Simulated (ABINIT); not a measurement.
# BiSe (Fm-3m) in ABINIT: a series of runs

The runs below take BiSe through equation of state, with PBE.

Program: ABINIT 10.8.3 (patched build). These are calculated values, not measurements. Logs are shortened: lines on timing, memory, paths and dates and some standing lists are left out, and cuts for length are marked. The log counts tension as positive stress, the text compression.

## Step 1: The crystal as given

It takes space group Fm-3m (No. 225, cubic). The conventional cell has a = 5.990 Å, b = 5.990 Å, c = 5.990 Å, α = 90.00°, β = 90.00°, γ = 90.00°. Bi (site symmetry m-3m) is surrounded by 6 Se at 3.00 Å. Se (site symmetry m-3m) is surrounded by 6 Bi at 3.00 Å.

Measurements of this composition are mostly on another form, of space group No. 164.

## Step 2: Equation of state, PBE

The input, run.abi:

```
# Datasets: one volume each
ndtset 7
getwfk -1
scalecart1 3*0.9795861087
scalecart2 3*0.9864848297
scalecart3 3*0.9932883884
scalecart4 3*1.0000000000
scalecart5 3*1.0066227096
scalecart6 3*1.0131594038
scalecart7 3*1.0196128224

# Pseudopotentials
pp_dirpath "./"
pseudos "Bi.upf, Se.upf"

# Structure
acell 4.2355696193 4.2355696193 4.2355696193 Angstrom
rprim
     0.0000000000     0.7071067812     0.7071067812
     0.7071067812     0.0000000000     0.7071067812
     0.7071067812     0.7071067812     0.0000000000
ntypat 2
znucl 83 34
natom 2
typat 1 2
xred
     0.0000000000     0.0000000000     0.0000000000
     0.5000000000     0.5000000000     0.5000000000

# Plane-wave basis
ecut 43.0

# k points
kptopt 1
ngkpt 6 6 6
nshiftk 1
shiftk 0.0 0.0 0.0

# Exchange and correlation
ixc 11

# Bands and occupations
nband 20
occopt 3
tsmear 0.00183747

# SCF cycle
nstep 100
tolvrs 1.0e-10

# Output
iomode 3
prtwf 1
prtden 0
prteig 0
prtebands 0
prtvol 2
```

Potentials or basis: unnamed-code NC PBE.

On the command line:

```
> abinit run.abi > log 2>&1
```

run.abo:

```text
[... set-up lines left out ...]
 ETOT  1  -168.32554746225    -1.683E+02 5.245E+00 7.772E+04
 ETOT  2  -204.54127987979    -3.622E+01 1.138E+01 9.039E+04
 ETOT  3  -211.84043994333    -7.299E+00 1.191E+00 2.738E+04
 ETOT  4  -214.38172076745    -2.541E+00 2.342E-01 7.407E+03
 ETOT  5  -214.59364698123    -2.119E-01 7.298E-02 5.862E+03
 ETOT  6  -214.94835213092    -3.547E-01 8.043E-02 3.024E+03
 ETOT  7  -215.06341772097    -1.151E-01 5.456E-02 2.101E+03
 ETOT  8  -215.17868770557    -1.153E-01 4.967E-02 1.094E+03
 ETOT  9  -215.20577739355    -2.709E-02 2.739E-02 8.688E+02
 ETOT 10  -215.30452547901    -9.875E-02 3.034E-02 3.821E-01
[... 12 lines left out ...]
 ETOT 23  -215.30546476243    -4.266E-09 1.421E-03 8.718E-08
 ETOT 24  -215.30546476452    -2.089E-09 7.622E-04 3.913E-08
 ETOT 25  -215.30546476551    -9.879E-10 1.128E-03 3.916E-08
 ETOT 26  -215.30546476603    -5.191E-10 6.032E-04 1.116E-08
 ETOT 27  -215.30546476626    -2.343E-10 8.834E-04 8.306E-09
 ETOT 28  -215.30546476639    -1.273E-10 4.683E-04 1.659E-09
 ETOT 29  -215.30546476645    -5.699E-11 6.787E-04 1.384E-09
 ETOT 30  -215.30546476647    -2.618E-11 3.551E-04 3.170E-10
 ETOT 31  -215.30546476650    -2.541E-11 5.090E-04 4.234E-10
 ETOT 32  -215.30546476650     9.663E-13 2.619E-04 4.456E-11

 At SCF step   32       vres2   =  4.46E-11 < tolvrs=  1.00E-10 =>converged.

 Cartesian components of stress tensor (hartree/bohr^3)
  sigma(1 1)= -3.94453780E-04  sigma(3 2)=  0.00000000E+00
  sigma(2 2)= -3.94453780E-04  sigma(3 1)=  0.00000000E+00
  sigma(3 3)= -3.94453780E-04  sigma(2 1)=  0.00000000E+00

--- !ResultsGS
iteration_state: {dtset: 1, }
comment   : Summary of ground state results
lattice_vectors:
- [  0.0000000,   5.5441926,   5.5441926, ]
- [  5.5441926,   0.0000000,   5.5441926, ]
- [  5.5441926,   5.5441926,   0.0000000, ]
lattice_lengths: [   7.84067,    7.84067,    7.84067, ]
lattice_angles: [ 60.000,  60.000,  60.000, ] # degrees, (23, 13, 12)
lattice_volume:   3.4083559E+02
convergence: {deltae:  9.663E-13, res2:  4.456E-11, residm:  2.619E-04, diffor: null, }
etotal    :  -2.15305465E+02
entropy   :   0.00000000E+00
fermie    :   2.73143548E-01
cartesian_stress_tensor: # hartree/bohr^3
- [ -3.94453780E-04,   0.00000000E+00,   0.00000000E+00, ]
- [  0.00000000E+00,  -3.94453780E-04,   0.00000000E+00, ]
- [  0.00000000E+00,   0.00000000E+00,  -3.94453780E-04, ]
pressure_GPa:   1.1605E+01
xred      :
- [  0.0000E+00,   0.0000E+00,   0.0000E+00, Bi]
- [  5.0000E-01,   5.0000E-01,   5.0000E-01, Se]
cartesian_forces: # hartree/bohr
- [ -0.00000000E+00,  -0.00000000E+00,  -0.00000000E+00, ]
- [ -0.00000000E+00,  -0.00000000E+00,  -0.00000000E+00, ]
force_length_stats: {min:   0.00000000E+00, max:   0.00000000E+00, mean:   0.00000000E+00, }
...

 Integrated electronic density in atomic spheres:
 ------------------------------------------------
 Atom  Sphere_radius  Integrated_density
    1        2.00000         10.71783395
    2        2.00000         13.21313247
================================================================================
[... 2289 lines left out ...]
 kpt#  14, nband= 20, wtk=  0.11111, kpt=  0.5000  0.3333  0.1667 (reduced coord)
  -1.56334   -1.56334   -1.56334   -1.56333   -1.56333   -0.64222   -0.64176   -0.64168
  -0.64129   -0.64125   -0.28649   -0.18082    0.04307    0.05705    0.11671    0.23285
   0.28686    0.32584    0.39227    0.52745
      occupation numbers for kpt#  14
   2.00000    2.00000    2.00000    2.00000    2.00000    2.00000    2.00000    2.00000
   2.00000    2.00000    2.00000    2.00000    2.00000    2.00000    2.00000    0.00332
   0.00000    0.00000    0.00000    0.00000
 kpt#  15, nband= 20, wtk=  0.11111, kpt= -0.3333  0.3333  0.1667 (reduced coord)
  -1.56334   -1.56334   -1.56334   -1.56333   -1.56333   -0.64226   -0.64172   -0.64152
  -0.64148   -0.64114   -0.27397   -0.19263    0.03089    0.03532    0.13818    0.20584
   0.31653    0.32941    0.43931    0.44713
      occupation numbers for kpt#  15
   2.00000    2.00000    2.00000    2.00000    2.00000    2.00000    2.00000    2.00000
   2.00000    2.00000    2.00000    2.00000    2.00000    2.00000    2.00000    1.99950
   0.00000    0.00000    0.00000    0.00000
 kpt#  16, nband= 20, wtk=  0.05556, kpt= -0.3333  0.5000  0.1667 (reduced coord)
  -1.56334   -1.56334   -1.56334   -1.56333   -1.56333   -0.64246   -0.64181   -0.64153
  -0.64130   -0.64105   -0.27263   -0.18193   -0.00028    0.03101    0.10615    0.25507
   0.33137    0.36403    0.39005    0.50088
      occupation numbers for kpt#  16
   2.00000    2.00000    2.00000    2.00000    2.00000    2.00000    2.00000    2.00000
   2.00000    2.00000    2.00000    2.00000    2.00000    2.00000    2.00000    0.00000
   0.00000    0.00000    0.00000    0.00000
 Total charge density [el/Bohr^3]
)     Maximum=    2.4402E+00  at reduced coord.    0.4800    0.5200    0.5800
)Next maximum=    2.4402E+00  at reduced coord.    0.4200    0.5200    0.5800
)     Minimum=    4.8127E-04  at reduced coord.    0.5000    0.5000    0.5000
)Next minimum=    3.4015E-03  at reduced coord.    0.2600    0.2400    0.2400
   Integrated=    3.1000E+01

--- !EnergyTerms
iteration_state     : {dtset: 7, }
comment             : Components of total free energy in Hartree
kinetic             :  1.19460120373420E+02
hartree             :  5.20803654523107E+01
xc                  : -5.82027228122289E+01
Ewald energy        : -1.18199474494152E+02
psp_core            :  5.46768683975864E+00
local_psp           : -1.52835190239090E+02
non_local_psp       : -6.30849206962177E+01
internal            : -2.15314135576199E+02
'-kT*entropy'       : -3.91893756215720E-04
total_energy        : -2.15314527469956E+02
total_energy_eV     : -5.85900677135585E+03
band_energy         : -2.22936474813932E+01
...

 Cartesian components of stress tensor (hartree/bohr^3)
  sigma(1 1)= -5.68798008E-05  sigma(3 2)=  0.00000000E+00
  sigma(2 2)= -5.68798008E-05  sigma(3 1)=  0.00000000E+00
  sigma(3 3)= -5.68798008E-05  sigma(2 1)=  0.00000000E+00

-Cartesian components of stress tensor (GPa)         [Pressure=  1.6735E+00 GPa]
- sigma(1 1)= -1.67346151E+00  sigma(3 2)=  0.00000000E+00
- sigma(2 2)= -1.67346151E+00  sigma(3 1)=  0.00000000E+00
- sigma(3 3)= -1.67346151E+00  sigma(2 1)=  0.00000000E+00

== END DATASET(S) ==============================================================
================================================================================

 -outvars: echo values of variables after computation  --------
            acell      8.0040665677E+00  8.0040665677E+00  8.0040665677E+00 Bohr
           etotal1    -2.1530546477E+02
           etotal2    -2.1530806121E+02
           etotal3    -2.1531016230E+02
           etotal4    -2.1531181731E+02
           etotal5    -2.1531307066E+02
           etotal6    -2.1531396215E+02
           etotal7    -2.1531452747E+02
            fcart1    -0.0000000000E+00 -0.0000000000E+00 -0.0000000000E+00
                      -0.0000000000E+00 -0.0000000000E+00 -0.0000000000E+00
            fcart2     4.2387283373E-31 -4.7096981525E-32 -3.2967887068E-31
                      -4.2387283373E-31  4.7096981525E-32  3.2967887068E-31
            fcart3    -0.0000000000E+00 -0.0000000000E+00 -0.0000000000E+00
                      -0.0000000000E+00 -0.0000000000E+00 -0.0000000000E+00
            fcart4    -0.0000000000E+00 -0.0000000000E+00 -0.0000000000E+00
                      -0.0000000000E+00 -0.0000000000E+00 -0.0000000000E+00
            fcart5    -4.1539309237E-31  4.6154788041E-32  3.2308351629E-31
                       4.1539309237E-31 -4.6154788041E-32 -3.2308351629E-31
            fcart6    -0.0000000000E+00 -0.0000000000E+00 -0.0000000000E+00
                      -0.0000000000E+00 -0.0000000000E+00 -0.0000000000E+00
            fcart7     3.6453411945E-31  0.0000000000E+00 -2.7340058959E-31
                      -3.6453411945E-31  0.0000000000E+00  2.7340058959E-31
            rprim1     0.0000000000E+00  6.9267198023E-01  6.9267198023E-01
                       6.9267198023E-01  0.0000000000E+00  6.9267198023E-01
                       6.9267198023E-01  6.9267198023E-01  0.0000000000E+00
            rprim2     0.0000000000E+00  6.9755011263E-01  6.9755011263E-01
                       6.9755011263E-01  0.0000000000E+00  6.9755011263E-01
                       6.9755011263E-01  6.9755011263E-01  0.0000000000E+00
            rprim3     0.0000000000E+00  7.0236095512E-01  7.0236095512E-01
                       7.0236095512E-01  0.0000000000E+00  7.0236095512E-01
                       7.0236095512E-01  7.0236095512E-01  0.0000000000E+00
            rprim4     0.0000000000E+00  7.0710678120E-01  7.0710678120E-01
                       7.0710678120E-01  0.0000000000E+00  7.0710678120E-01
                       7.0710678120E-01  7.0710678120E-01  0.0000000000E+00
            rprim5     0.0000000000E+00  7.1178974407E-01  7.1178974407E-01
                       7.1178974407E-01  0.0000000000E+00  7.1178974407E-01
                       7.1178974407E-01  7.1178974407E-01  0.0000000000E+00
            rprim6     0.0000000000E+00  7.1641188486E-01  7.1641188486E-01
                       7.1641188486E-01  0.0000000000E+00  7.1641188486E-01
                       7.1641188486E-01  7.1641188486E-01  0.0000000000E+00
            rprim7     0.0000000000E+00  7.2097514092E-01  7.2097514092E-01
                       7.2097514092E-01  0.0000000000E+00  7.2097514092E-01
                       7.2097514092E-01  7.2097514092E-01  0.0000000000E+00
           strten1    -3.9445378026E-04 -3.9445378026E-04 -3.9445378026E-04
                       0.0000000000E+00  0.0000000000E+00  0.0000000000E+00
           strten2    -3.2250886081E-04 -3.2250886081E-04 -3.2250886081E-04
                       0.0000000000E+00  0.0000000000E+00  0.0000000000E+00
           strten3    -2.5772871773E-04 -2.5772871773E-04 -2.5772871773E-04
                       0.0000000000E+00  0.0000000000E+00  0.0000000000E+00
           strten4    -1.9937593680E-04 -1.9937593680E-04 -1.9937593680E-04
                       0.0000000000E+00  0.0000000000E+00  0.0000000000E+00
           strten5    -1.4683805411E-04 -1.4683805411E-04 -1.4683805411E-04
                       0.0000000000E+00  0.0000000000E+00  0.0000000000E+00
           strten6    -9.9509345095E-05 -9.9509345095E-05 -9.9509345095E-05
                       0.0000000000E+00  0.0000000000E+00  0.0000000000E+00
           strten7    -5.6879800755E-05 -5.6879800755E-05 -5.6879800755E-05
                       0.0000000000E+00  0.0000000000E+00  0.0000000000E+00
           xangst1     0.0000000000E+00  0.0000000000E+00  0.0000000000E+00
                       2.9338603956E+00  2.9338603956E+00  2.9338603956E+00
           xangst2     0.0000000000E+00  0.0000000000E+00  0.0000000000E+00
                       2.9545220650E+00  2.9545220650E+00  2.9545220650E+00
           xangst3     0.0000000000E+00  0.0000000000E+00  0.0000000000E+00
                       2.9748987233E+00  2.9748987233E+00  2.9748987233E+00
           xangst4     0.0000000000E+00  0.0000000000E+00  0.0000000000E+00
                       2.9950000001E+00  2.9950000001E+00  2.9950000001E+00
           xangst5     0.0000000000E+00  0.0000000000E+00  0.0000000000E+00
                       3.0148350153E+00  3.0148350153E+00  3.0148350153E+00
           xangst6     0.0000000000E+00  0.0000000000E+00  0.0000000000E+00
                       3.0344124144E+00  3.0344124144E+00  3.0344124144E+00
           xangst7     0.0000000000E+00  0.0000000000E+00  0.0000000000E+00
                       3.0537404031E+00  3.0537404031E+00  3.0537404031E+00
             xred      0.0000000000E+00  0.0000000000E+00  0.0000000000E+00
                       5.0000000000E-01  5.0000000000E-01  5.0000000000E-01
 Calculation completed.
```

It took 7.9 min on 1 thread of Arm Neoverse V2, shared host; peak memory 0.15 GiB.

What came out:

* Equilibrium volume: 29.29 Å³/atom (rough: see the caveat)
* Bulk modulus: 56 GPa (rough)

Energy against volume, from the lowest point:
```csv
volume (Å³/atom),energy (meV/atom)
25.253,123.30
25.791,87.98
26.328,59.39
26.865,36.87
27.403,19.82
27.940,7.69
28.477,0.00
```

Caveat: pressures at fixed basis lie under the slope of the energies; the minimum lies near or beyond the end of the volumes run.

## Step 3: Equation of state, PBE

Edit run.abi of step 2 so:

```diff
@@ -13,3 +13,3 @@
 pp_dirpath "./"
-pseudos "Bi.upf, Se.upf"
+pseudos "83_Bi_15_2.4_2.8_pbe_n_v1.0.psp8, 34_Se_16_1.9_2.1_pbe_n_v1.0.psp8"
 
@@ -30,3 +30,3 @@
 # Plane-wave basis
-ecut 43.0
+ecut 34.0
```

Potentials or basis: SPMS NC PBE v1.0.

On the command line:

```
> abinit run.abi > log 2>&1
```

Wall time 3.1 min (1 thread of Arm Neoverse V2, shared host); peak memory 0.13 GiB.

Results (log left out):

```
Equilibrium volume : 29.31 Å³/atom (rough: see the caveat)
Bulk modulus       : 56 GPa (rough)
```

Energy against volume, from the lowest point:
| volume (Å³/atom) | energy (meV/atom) |
| --- | --- |
| 25.253 | 124.93 |
| 25.791 | 89.24 |
| 26.328 | 60.33 |
| 26.865 | 37.52 |
| 27.403 | 20.23 |
| 27.940 | 7.88 |
| 28.477 | 0.00 |

Caveat: pressures at fixed basis lie under the slope of the energies; the minimum lies near or beyond the end of the volumes run.

## Step 4: Equation of state, PBE

Edit run.abi of step 3 so:

```diff
@@ -13,3 +13,3 @@
 pp_dirpath "./"
-pseudos "83_Bi_15_2.4_2.8_pbe_n_v1.0.psp8, 34_Se_16_1.9_2.1_pbe_n_v1.0.psp8"
+pseudos "Bi.GGA_PBE-JTH.xml, Se.GGA_PBE-JTH.xml"
 
@@ -30,3 +30,5 @@
 # Plane-wave basis
-ecut 34.0
+ecut 22.0
+pawecutdg 44.0
+pawxcdev 0
 
@@ -42,3 +44,3 @@
 # Bands and occupations
-nband 20
+nband 15
 occopt 3
@@ -48,3 +50,3 @@
 nstep 100
-tolvrs 1.0e-10
+tolvrs 1.0e-9
```

Potentials or basis: JTH PAW PBE v2.0.

On the command line:

```
> abinit run.abi > log 2>&1
```

Wall time 83 s (1 thread of Arm Neoverse V2, shared host); peak memory 0.16 GiB.

The run converged. Its results:

```
Equilibrium volume : 29.26 Å³/atom (rough: see the caveat)
Bulk modulus       : 56 GPa (rough)
```

Energy against volume, from the lowest point:
```tsv
volume (Å³/atom)	energy (meV/atom)
25.253	121.55
25.791	86.57
26.328	58.30
26.865	36.08
27.403	19.32
27.940	7.45
28.477	0.00
```

Caveat: pressures at fixed basis lie under the slope of the energies; the minimum lies near or beyond the end of the volumes run.
